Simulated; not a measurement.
The system is AlAs.

```
As Al
1.0
     0.00000    2.64846    2.64846
     2.64846    0.00000    2.64846
     2.64846    2.64846    0.00000
As Al
1 1
Cartesian
  0.0000 0.0000 0.0000
  2.6485 2.6485 2.6485
```

Measurements of this composition are mostly on another form, of space group No. 216.

| Property | Result |
| --- | --- |
| Program | unnamed code |
| Task | relaxation of cell and atoms |
| Functional | B3LYP |
| Potentials or basis | built-in PAW |
| Cutoff | 420 eV (not typed: the program's choice for these potentials) |
| k mesh | 5 × 5 × 5 |
| Occupations | fermi-dirac, width 0.05 eV |
| Spin | no spin polarisation |

At the start: volume 18.58 Å³/atom.

Q: Where does the relaxation end?

A: It ends after 4 steps and the volume is 19.12 Å³/atom (+2.9 %); space group Fm-3m (No. 225, to 0.05 Å).

Step by step:
| step | energy change (eV) | largest force (eV/Å) | volume (Å³) |
| --- | --- | --- | --- |
| 1 | 0.0000 | 0.0000 | 37.15 |
| 2 | -0.0072 | 0.0000 | 38.36 |
| 3 | -0.0074 | 0.0000 | 38.23 |
| 4 | -0.0078 | 0.0000 | 38.23 |

Final structure:
```
As Al
1.0
     0.00000    2.67379    2.67379
     2.67379    0.00000    2.67379
     2.67379    2.67379    0.00000
As Al
1 1
Direct
  0.00000 0.00000 0.00000
  0.50000 0.50000 0.50000
```

Caveat: the k mesh is coarse (spacing up to 0.41 Å⁻¹), so the values aren't converged, least of all with exact exchange; the plane-wave basis is chosen anew once the cell has moved, so the energies of steps on either side of that aren't comparable; the PAW data sets come from PBE, with cores solved anew for the run's functional, which leaves a small shift of forces and pressure.

Timing: a run of the B3LYP cell relaxation behind this (2 atoms in its input) took 68 s of wall time on 2 threads of Intel Xeon Platinum 8259CL (Skylake/Cascade Lake), with a peak memory of 0.84 GiB. Launch command: `dft run input.yaml --threads 2 --pin off --max-ram 5632MiB --backend cpu --events-out ev --progress --plain --runs-dir out`. The host was shared, and the program was a development build.
